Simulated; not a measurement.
Space group Pm-3m (No. 221). a = 3.806 Å, b = 3.806 Å, c = 3.806 Å, α = 90.00°, β = 90.00°, γ = 90.00°
```csv
atom,site,symmetry,x,y,z
Mn,3c,4/mm.m,0.0000,0.5000,0.5000
Ga,1a,m-3m,0.0000,0.0000,0.0000
C,1b,m-3m,0.5000,0.5000,0.5000
```

Equation of state of this Mn₃GaC structure (not necessarily the ground state), with shape and atoms relaxed at each volume where symmetry leaves them free. It has no gap at any of these volumes. Level of theory: DFT PBE, scalar-relativistic, plane waves, PAW.

Settings: cutoff 420 eV, Γ-centred mesh 10×10×10 on the computed 5-atom cell, Gaussian smearing of 0.10 eV; collinear spin.

```
V (Å³/atom) E − E(largest V) (meV/atom) P (GPa)
      9.704                        84.23    36.88
     10.034                        20.42    25.25
     10.365                       -21.28    15.40
     10.696                       -44.20     7.05
     11.027                       -51.22     0.02
     11.358                       -44.89    -5.78
     11.688                       -27.52   -10.36
     12.130                         0.00   -11.09
```

Problem. Does one Birch–Murnaghan curve describe these points?

Solution. Not well: the fit leaves 1.09 meV/atom rms, which suggests a change of structure or state along the series.

Only parallel moments were tried here.

Wall time of the runs with 5 atoms in the input, where recorded: PBE single point (7 runs), 26 to 34 s each; PBE cell relaxation, 63 s. They ran on one thread of Arm Neoverse V1. This isn't a like-for-like benchmark. The hosts were shared, so the times are rough. The program was a development build.
